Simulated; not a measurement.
Input and command of a calculation (plane waves; scalar-relativistic PAW potentials unless the input names others):

```yaml
crystal:
  lattice:
    - [3.2822146958, 0.0, 0.0]
    - [-1.6411073479, 2.8424813072, 0.0]
    - [0.0, 0.0, 46.000609035]
  atoms:
    - { symbol: Se, position: [0.3333333333, 0.6666666667, 0.3941710398] }
    - { symbol: Mo, position: [0.0, 0.0, 0.4305633133] }
    - { symbol: Se, position: [0.3333333333, 0.6666666667, 0.4669505941] }
    - { symbol: Se, position: [0.0, 0.0, 0.533049398] }
    - { symbol: Mo, position: [0.3333333333, 0.6666666667, 0.5694367188] }
    - { symbol: Se, position: [0.0, 0.0, 0.6058289359] }
  periodic: [true, true, false]
basis:
  ecutwfc: 420
  ecutrho_ratio: 0
kpoints:
  mp_grid: { grid: [12, 12, 1] }
hamiltonian:
  xc: pbe
  dispersion: d3bj
scf:
  occupations: { method: gaussian, width: 0.02 }
  max_iter: 80
output:
  forces: true
  eigenvalues: true
  stress: true
```

```bash
dft run input.yaml --threads 4 --pin off --max-ram 10240MiB --backend cpu --events-out ev --progress --plain --runs-dir out
```

Task: Will this input run?

Result: The program refuses it, because of a density cutoff too low for products of the waves, which reach up to 4 times the waves' cutoff (basis.ecutrho_ratio: not typed → 0). Without that key it is accepted.

Abridged log:
```
Error: invalid value for `basis.ecutrho_ratio`: must be in [1, 1024]; got 0
```